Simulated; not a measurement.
**Two inputs for KTlCl2**

Cell: a Materials Project structure (computed, not necessarily an observed phase), atoms as given.

Space group Fd-3m:1 (No. 227); a = 12.7357 Å.

| site | Wyckoff | site symmetry | x | y | z |
| --- | --- | --- | --- | --- | --- |
| K | 16c | .-3m | 0.6250 | 0.3750 | 0.8750 |
| Tl | 16d | .-3m | 0.1250 | 0.3750 | 0.8750 |
| Cl | 32e | .3m | 0.3780 | 0.3780 | 0.8780 |

One atom of each set is listed; the run and its k-mesh use a cell of 16 atoms with edges of 9.01, 9.01, 9.01 Å.

Reference run. The numbers come from a DFT calculation (PBE, plane waves and PAW, scalar-relativistic, 420 eV cutoff, Γ-centred 4×4×4 k-points, Fermi–Dirac smearing 0.02 eV).

Task: The input is changed as follows: `total_charge`: not typed → 0.5; `scf.max_iter`: not typed → 80. What happens to V_zz (10²¹ V/m²) and η?

Result: 

| site | V_zz reference | η reference | V_zz changed | η changed |
| --- | --- | --- | --- | --- |
| K | -0.14 | 0.00 | -0.15 | 0.00 |
| Tl | 0.87 | 0.00 | 0.90 | 0.00 |
| Cl | 0.22 | 0.00 | 0.87 | 0.00 |

The largest change of V_zz is on Cl, from 0.22 to 0.87. In per cent, |V_zz| changes by +3 on Tl (all sites that start above 0.5). The changed cell holds a charge of +0.5 on a uniform background, so it isn't the neutral crystal. SCF iterations: 6 and 8. The changed input holds a charge that the system can't hold, so its numbers aren't properties of the crystal.

On the reference run: Spin–orbit coupling is left out, which by the program's warning shifts gradients at and beside heavy atoms such as Tl by some per cent, and by up to a factor of two.

Cost: of two timed runs behind this (inputs of 16 atoms), the shorter needed 65 s of wall time and the longer 67 s, on one thread of Arm Neoverse N1. Launch command: `dft run input.yaml --threads 1 --pin off --max-ram 2560MiB --backend cpu --events-out ev --progress --plain --runs-dir out`. The hosts were shared with other jobs. The program was a development build.
